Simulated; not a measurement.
Runs of the program on NiPt. It takes space group R-3m (No. 166, trigonal). The conventional cell has a = 2.707 Å, b = 2.707 Å, c = 12.689 Å, α = 90.00°, β = 90.00°, γ = 120.00°. Around Pt (site symmetry -3m) lie 6 Ni at 2.63 Å and 6 Pt at 2.71 Å. Ni (site symmetry -3m) has 6 Pt at 2.63 Å and 6 Ni at 2.71 Å as nearest neighbours. The cell comes from a database or a generator and needn't be the stable form of this composition.

```tsv
task	level	cell	cutoff (eV)	points for each segment of the path	gap on the mesh (eV)	pressure (GPa)	moment (μB)
single point	r2SCAN0	as given	500	-	none	0.1	1.11
single point	HF	as given	420	-	none	29.5	1.11
band structure	HSEsol	as given	420	4	none	-5.1	1.14
single point	r2SCANh	as given	500	-	none	-0.6	(a)
relaxation of cell and atoms	HSEsol	relaxed	420	-	none	0.0	1.14
single point	r2SCAN50	as given	500	-	none	(b)	1.11
```

Alike in all rows: potentials or basis built-in PAW; spin collinear, ferromagnetic start; k mesh 6 × 6 × 6; smearing fermi-dirac 0.05 eV; the mesh is coarse, so values aren't converged.

Q: Estimate the missing entries.

A: (a) 1.13; (b) 1.7.

Caveats: all runs use coarse meshes; the magnetic or orbital state may not be the lowest; the PAW data sets come from PBE, with cores solved anew for the run's functional, which leaves a small shift of forces and pressure; the thresholds are loose for stress (some runs); so large a pressure means that the cell lies far from this level's equilibrium, or that cutoff or potentials fall short (some runs); spin-orbit coupling is left out, which moves the levels of the heavy elements (some runs); the plane-wave basis is chosen anew once the cell has moved, so the energies of steps on either side of that aren't comparable (some runs).

A k mesh can miss the band edges, and the runs leave out spin-orbit coupling on Pt.

A gap of «none» marks a metal or a gap under the smearing width.

Wall-clock times with 2 atoms in the input: r2SCAN50 single point, 44 s; r2SCANh single point, 50 s; r2SCAN0 single point, 71 s; HF single point, 87 s; HSEsol band structure, 2 min; HSEsol cell relaxation, 3 min. They ran on one NVIDIA H100 GPU, with 2 threads of AMD EPYC 7R13 (Zen 3). The times give a sense of scale, and aren't a controlled comparison. The hosts were shared, and the program was a development build.
